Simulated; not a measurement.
Runs of the program on Si. It takes space group I4/mmm (No. 139, tetragonal). The conventional cell has a = 3.254 Å, b = 3.254 Å, c = 2.641 Å, α = 90.00°, β = 90.00°, γ = 90.00°. Around Si (site symmetry 4/mmm) lie 10 Si at 2.64 to 2.65 Å. This isn't the form of Si at room conditions, which is diamond.

| screening (1/Å) | gap on the mesh (eV) | pressure (GPa) |
| --- | --- | --- |
| 0.1 | none | 1.3 |
| 0.6 | none | 2.6 |
| 0.4 | none | (a) |
| 0.3 | none | 1.9 |
| 0.15 | none | (b) |

Alike in all rows: task single point; level HSE06 form with a typed share of exact exchange; potentials or basis built-in PAW; no spin polarisation; cell as given; k mesh 7 × 7 × 7; cutoff (eV) 420; smearing fermi-dirac 0.05 eV; the mesh is coarse, so values aren't converged.

**Question.** Estimate the missing entries.

**Answer.** (a) 2.1; (b) 1.4.

Caveats: all runs use coarse meshes; the PAW data sets come from PBE, with cores solved anew for the run's functional, which leaves a small shift of forces and pressure; the thresholds are loose for stress.

A gap of «none» marks a metal or a gap under the smearing width.

Run times: 5 timed runs behind this took 4.7 to 5.1 s of wall time each (median 4.8 s), on 2 threads of AMD EPYC 7R13 (Zen 3). Launch command: `dft run input.yaml --threads 2 --pin off --max-ram 5632MiB --backend cpu --events-out ev --progress --plain --runs-dir out`. The hosts were shared, and the program was a development build.
